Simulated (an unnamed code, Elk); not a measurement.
Spin–orbit splittings in Mo

```xyz
1
Lattice="0.0000 2.0150 2.0150 2.0150 0.0000 2.0150 2.0150 2.0150 0.0000" Properties=species:S:1:pos:R:3 pbc="T T T"
Mo    0.0000    0.0000    0.0000
```

The cell comes from COD entry 1534907, which wasn't checked; take it as a given geometry.

All numbers are computed: DFT, PBE, all-electron APW+lo, Dirac cores, scalar-relativistic bands (Elk 11.2.3 with local patches); DFT, PBE, all-electron APW+lo, Dirac cores, scalar-relativistic bands with second-variational spin-orbit coupling (Elk 11.2.3 with local patches).

Settings: a Γ-centred 14×14×14 k mesh, Fermi–Dirac smearing of 0.0816 eV, R·Kmax = 8 on the mean sphere radius, lmax = 10, no spin polarisation; the unnamed code's LAPW agrees with Elk's plain run of this crystal in finding no gap (where the two part, Elk's levels and gaps are left out).

Levels between -4 and 3 eV, each run counted from its own valence-band top where it has a gap, else its Fermi level. Scalar levels are listed once for both spins; with the coupling every spinor state is counted. Levels near the edges of the range can cross them.

Task: At Γ (0.000, 0.000, 0.000) the scalar-relativistic levels are -0.70 (×3), 1.91 (×2). What are they with spin–orbit coupling?

Result: -0.75 (×4), -0.62 (×2), 1.91 (×4).

Task: At W (0.500, 0.250, 0.750) the scalar-relativistic levels are -3.37, -1.78 (×2), 1.27. What are they with spin–orbit coupling?

Result: -3.37 (×2), -1.81 (×2), -1.77 (×2), 1.27 (×2).

Wall times: unnamed code, 31 s, on one thread (processor not recorded). The unnamed code was a development build.
